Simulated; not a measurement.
ZrO2:

```
CELL_PARAMETERS angstrom
5.42060 0.00000 0.00000
-1.93807 5.06841 0.00000
-1.70992 -2.48582 4.88659
ATOMIC_POSITIONS crystal
Zr 0.50000 0.00000 0.00000
Zr 0.68254 0.81711 0.49966
Zr 0.31746 0.18289 0.50034
O 0.32644 0.82661 0.23045
O 0.87397 0.03165 0.28554
O 0.46460 0.62533 0.71211
O 0.12603 0.96835 0.71446
O 0.53540 0.37467 0.28789
O 0.67356 0.17339 0.76955
```

The cell comes from a database or a generator and needn't be the stable form of this composition.

Base run:

| Property | Result |
| --- | --- |
| Program | unnamed code |
| Functional | BLYP |
| Potentials or basis | built-in PAW |
| Cutoff | 420 eV (not typed: the program's choice for these potentials) |
| k mesh | 5 × 5 × 5 |
| Occupations | fermi-dirac, width 0.05 eV |
| Spin | no spin polarisation |

Its results: band gap on the k mesh 4.12 eV, indirect (least direct gap 4.48 eV); pressure 6.8 GPa; largest force 0.396 eV/Å.

Task: The run is repeated on the same cell with these changes: functional from BLYP to RPBE. What comes out?

Result: Band gap on the k mesh 4.15 eV, indirect (least direct gap 4.51 eV); pressure 5.5 GPa; largest force 0.350 eV/Å.

Caveats: the PAW data sets come from PBE, with cores solved anew for the run's functional, which leaves a small shift of forces and pressure.

A k mesh can miss the band edges.

Wall times with 9 atoms in the input: BLYP band structure, 7.8 s; RPBE band structure, 7.9 s. They ran on 4 threads of Intel Xeon Platinum 8488C (Sapphire Rapids). Launch command: `dft run input.yaml --threads 4 --pin off --max-ram 11264MiB --backend cpu --events-out ev --progress --plain --runs-dir out`. Each time covers all that its run computed. The hosts were shared, and the program was a development build.
